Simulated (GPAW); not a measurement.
# PtSe2 (Sudovikovite) (P-3m1) in GPAW: notebook, part 2 of 2

GPAW 26.7.0. Earlier steps stand in the parts before.

### 3 Relaxation of cell and atoms, revPBE+D3(BJ)

run.py

```python
from ase import Atoms
from ase.calculators.mixing import SumCalculator
from ase.filters import FrechetCellFilter
from ase.io import write
from ase.optimize import LBFGS
from dftd3.ase import DFTD3
from gpaw import GPAW, PW

atoms = Atoms(['Pt', 'Se', 'Se'],
              cell=[[3.724, 0.0, 0.0],
                    [-1.862, 3.2250786037, 0.0],
                    [0.0, 0.0, 5.062]],
              scaled_positions=[[0.0, 0.0, 0.0],
                                [0.6666666667, 0.3333333333, 0.75],
                                [0.3333333333, 0.6666666667, 0.25]],
              pbc=True)

calc = GPAW(mode=PW(600),
            xc='revPBE',
            kpts={'size': (6, 6, 4), 'gamma': True},
            occupations={'name': 'fermi-dirac', 'width': 0.05},
            nbands=26,
            convergence={'density': 1e-05, 'energy': 1e-05},
            maxiter=150,
            txt='gpaw.txt')
atoms.calc = SumCalculator([calc, DFTD3(method='revpbe', damping='d3bj')])
opt = LBFGS(FrechetCellFilter(atoms), trajectory='relax.traj', logfile='-')
done = opt.run(fmax=0.05, steps=40)
calc.write('gs.gpw')
write('result.traj', atoms)
print('Converged:', done)
print('Cell:', atoms.cell.cellpar().round(4))
print('Volume:', round(atoms.get_volume(), 4))
print(atoms.get_scaled_positions().round(5))
```

Potentials or basis: the program's PAW data sets (release 1.2.1) made for this functional, pw.

The run is started by

```console
> OMP_NUM_THREADS=1 python run.py
```

gpaw.txt:

```text
__  _  _
 | _ |_)|_||  |
 |__||  | ||/\| - 26.7.0

Input parameters:
  mode=PW(ecut=600.0),
  convergence={'density': 1e-05, 'energy': 1e-05},
  kpts=MonkhorstPack(size=(6, 6, 4), gamma=True),
  maxiter=150,
  nbands=26,
  occupations=Occupations(name='fermi-dirac', width=0.05),
  xc=XC(name='revPBE')

Diagonalizing LCAO Hamiltonian
Converting LCAO to pw mode

            Se

        Se

       Pt

Atoms  # Å, Bohr magnetons
|   | symbol |         x |        y |        z |    initial magnetic moments |
|---|--------|-----------|----------|----------|-----------------------------|
| 0 |     Pt |  0.000000 | 0.000000 | 0.000000 | ( 0.0000,  0.0000,  0.0000) |
| 1 |     Se |  1.862000 | 1.075026 | 3.796500 | ( 0.0000,  0.0000,  0.0000) |
| 2 |     Se | -0.000000 | 2.150052 | 1.265500 | ( 0.0000,  0.0000,  0.0000) |

Unit cell  # Å
| periodic |         x |        y |        z |  lengths |     angles |
|----------|-----------|----------|----------|----------|------------|
|      yes |  3.724000 | 0.000000 | 0.000000 | 3.724000 |  90.000000 |
|      yes | -1.862000 | 3.225079 | 0.000000 | 3.724000 |  90.000000 |
|      yes |  0.000000 | 0.000000 | 5.062000 | 5.062000 | 120.000000 |

Number of symmetries: 12
Symmetry operations  # r_c * U_cc + t_c -> r_c
|    | kind |            matrix            |
|----|------|------------------------------|
|  0 |  σ   |  1, 1, 0,  0,-1, 0,  0, 0, 1 |
|  1 |  S6  |  1, 1, 0, -1, 0, 0,  0, 0,-1 |
|  2 |  E   |  1, 0, 0,  0, 1, 0,  0, 0, 1 |
|  3 |  C2  |  1, 0, 0, -1,-1, 0,  0, 0,-1 |
|  4 |  C2  |  0, 1, 0,  1, 0, 0,  0, 0,-1 |
|  5 |  C3  |  0, 1, 0, -1,-1, 0,  0, 0, 1 |
|  6 |  S6  |  0,-1, 0,  1, 1, 0,  0, 0,-1 |
|  7 |  σ   |  0,-1, 0, -1, 0, 0,  0, 0, 1 |
|  8 |  σ   | -1, 0, 0,  1, 1, 0,  0, 0, 1 |
|  9 |  i   | -1, 0, 0,  0,-1, 0,  0, 0,-1 |
| 10 |  C3  | -1,-1, 0,  1, 0, 0,  0, 0, 1 |
| 11 |  C2  | -1,-1, 0,  0, 1, 0,  0, 0,-1 |
[... 2860 lines left out ...]
Stress tensor  # eV/Ang^3
|         x |         y |         z |
|-----------|-----------|-----------|
| -0.052160 |  0.000000 | -0.000000 |
|  0.000000 | -0.052160 |  0.000000 |
| -0.000000 |  0.000000 | -0.053178 |

Forces  # eV/Ang
|        x |        y |        z |
|----------|----------|----------|
|  0.00000 | -0.00000 |  0.00000 |  # Pt   0
| -0.00000 |  0.00000 |  0.00906 |  # Se   1
|  0.00000 | -0.00000 | -0.00906 |  # Se   2

# Writing to gs.gpw (mode='')
```

stdout:

```text
Step          Energy          fmax
LBFGS:    0      -16.022514        0.722571
LBFGS:    1      -16.037883        0.555731
LBFGS:    2      -16.060214        0.422748
LBFGS:    3      -16.065683        0.478589
LBFGS:    4      -16.086173        0.549673
LBFGS:    5      -16.097190        0.435564
LBFGS:    6      -16.106229        0.210862
LBFGS:    7      -16.108876        0.200833
LBFGS:    8      -16.111447        0.223436
LBFGS:    9      -16.116222        0.190186
LBFGS:   10      -16.119179        0.092355
LBFGS:   11      -16.119961        0.029602
Converged: True
Cell: [  3.7555   3.7555   4.7187  90.      90.     120.    ]
Volume: 57.6344
[[0.      0.      0.     ]
 [0.66667 0.33333 0.72859]
 [0.33333 0.66667 0.27141]]
```

Results:

```
Free energy                            : -16.1231 eV
Relaxed volume                         : 19.21 Å³/atom
Relaxed cell                           : a = 3.755 Å, b = 3.755 Å, c = 4.719 Å, α = 90.00°, β = 90.00°, γ = 120.00°
Space group after relaxing (to 0.05 Å) : P-3m1 (No. 164)
Energy gained by relaxing              : 32.5 meV/atom
Ionic steps                            : 12
Pressure after relaxing                : 0.2 GPa
Largest force after relaxing           : 0.032 eV/Å
Band gap on the k mesh                 : none (metal or under the smearing width)
Dispersion energy per atom             : -0.979 eV
```

Forces in eV/Å, atoms in the order of the input:
```
Pt   0.000  0.000  0.000
Se   0.000  0.000 -0.032
Se   0.000  0.000  0.032
```

Step by step:
```
step  energy change (eV)  largest force (eV/Å)  pressure (GPa)  volume (Å³)
   1              0.0000                0.7226            1.90        60.80
   2             -0.0154                0.5556            0.72        61.00
   3             -0.0377                0.1332           -2.04        61.35
   4             -0.0432                0.0450           -2.42        61.19
   5             -0.0637                0.2449           -2.75        59.94
   6             -0.0747                0.2971           -1.76        58.86
   7             -0.0837                0.1666            0.11        57.85
   8             -0.0864                0.0488            0.78        57.70
   9             -0.0889                0.0298            1.08        57.63
  10             -0.0937                0.1129            1.14        57.55
  11             -0.0967                0.0932            0.65        57.56
  12             -0.0974                0.0318            0.17        57.63
```

Final structure:
```
Pt Se
1.0
     3.75548    0.00000    0.00000
    -1.87774    3.25234    0.00000
     0.00000    0.00000    4.71867
Pt Se
1 2
Cartesian
  0.0000 0.0000 0.0000
  1.8777 1.0841 3.4380
  0.0000 2.1682 1.2807
```

Levels at points of the mesh, in eV from the Fermi level:
```csv
k point,band 12,band 13,band 14,band 15,band 16,band 17
"(0.00, 0.00, 0.00)",-0.99,-0.99,0.89,0.93,0.93,3.31
"(0.00, 0.00, 0.50)",-1.84,-1.84,-1.68,2.41,2.41,5.13
"(0.50, 0.50, 0.00)",-3.34,-3.28,-2.92,0.48,2.63,5.26
"(0.50, 0.50, 0.50)",-3.08,-2.53,-1.05,0.47,1.55,5.02
```

Caveat: the real-space grid changes only in steps as the cell moves; pairwise dispersion overbinds metals, which lowers pressure and volume. The run has no spin-orbit coupling, so splittings on Pt are missing.
